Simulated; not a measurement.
# Zone-centre phonons of InPt3 at 5 GPa: input and output

Computed with DFT PBEsol, scalar-relativistic, plane waves, PAW.

Launched with:
```bash
dft run input.yaml --threads 1 --pin off --max-ram 3072MiB --backend cpu --events-out ev --progress --plain --runs-dir out
```

Input (bare energies are in eV):
```yaml
crystal:
  lattice:
    - [3.967160619, 0.0, 0.0]
    - [0.0, 3.967160619, 0.0]
    - [0.0, 0.0, 3.967160619]
  atoms:
    - { symbol: In, position: [0.0, 0.0, 0.0] }
    - { symbol: Pt, position: [0.5, 0.5, 0.0] }
    - { symbol: Pt, position: [0.0, 0.5, 0.5] }
    - { symbol: Pt, position: [0.5, 0.0, 0.5] }
basis:
  ecutwfc: 420
kpoints:
  mp_grid: { grid: [10, 10, 10] }
hamiltonian:
  xc: pbesol
scf:
  occupations: { method: fermi_dirac, width: 0.15 }
output:
  eigenvalues: true
phonons:
  method: dfpt
  eigenvectors: true
```

Results section of the output:
```
--- Phonons (Γ-DFPT): 3 representative perturbations + reference, on 216 of 1000 k-points (Σ response iterations 9) ---
  k mesh reduced under 8 symmetry operations, with k and −k counted as one. Each operation leaves every solved displacement unchanged or reverses it
  ASR residual: 1.249e-3 → 0.000e0 eV/Å²; symmetrization residual: 1.543e-5 eV/Å²
  ASR residual per site (eV/Å²): 4.34e-5 1.25e-3 1.25e-3 1.25e-3
  Γ frequencies (cm⁻¹): 0.00 0.00 0.00 109.83 109.83 109.83 123.36 123.36 123.36 196.30 196.30 196.30
  non-analytic LO–TO correction: not included (Born effective charges unavailable; polar crystals: no LO–TO splitting at Γ)
```

Time: 4.4 min on 1 thread of Arm Neoverse V1, on a shared host, peak memory 1.8 GiB.

In a metal, frequencies and elastic constants depend on the k mesh and the smearing, soft modes and shear constants most. Spin–orbit coupling is left out, which can shift energies with elements as heavy as these. Other phases may be more stable at this pressure.